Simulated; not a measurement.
**TaC: what symmetry allows forces and stress to be**

```xyz
2
Lattice="-0.1958 2.2227 2.3255 2.1297 0.0000 2.1297 2.2012 2.0984 -0.0715" Properties=species:S:1:pos:R:3 pbc="T T T"
Ta   -0.0203    0.0000   -0.0203
C     2.0879    2.1605    2.2121
```

The calculation used DFT PBE, scalar-relativistic, plane waves, PAW.

Plane waves to 420 eV, a k mesh through Γ of 14×14×14 on the computed 2-atom cell and Gaussian smearing (0.10 eV); no spin polarisation.

This distorted cell has space group C2, with 2 operations.

Problem. Without a calculation: in which directions can each atom feel a force?

Solution. A force must be left unchanged by every operation that keeps its atom in place, so it lies in the space that those operations leave fixed. Atoms that the group maps onto each other feel forces of one size.
```tsv
atom	site symmetry	operations at the site	equivalent to atom	allowed force (Cartesian)
Ta1	2	2	1	along (0.71, 0.00, 0.71)
C2	2	2	2	along (0.71, 0.00, 0.71)
```

That leaves 2 independent force components of 6, tied by 1 condition that the forces sum to zero, so 1 remains. A relaxation in this cell that keeps the symmetry moves the atoms in these directions alone.

Problem. And the stress tensor?

Solution. It must be invariant under the point group, which leaves 4 independent components: xx = zz. Further linear relations between components hold in this frame.

Problem. Do the computed values obey this?

Solution. Yes. Forces (eV/Å):
```
Ta1  0.425  0.000  0.425
C2  -0.425  0.000 -0.425
```

Stress (GPa, compression positive, xx yy zz yz xz xy): 0.02 25.78 0.02 -10.78 19.30 10.78. The program imposes the same operations on density, forces and stress, so this confirms the analysis and is no independent test of the calculation.

Spin–orbit coupling is left out, which can shift energies with elements as heavy as these.

The PBE single point behind this (2 atoms in its input) took 63 s (wall time) on one thread (processor not recorded). Launch command: `dft run input.yaml --threads 1 --pin off --max-ram 1331MiB --backend cpu --events-out ev --progress --plain --runs-dir out`. The program was a development build.
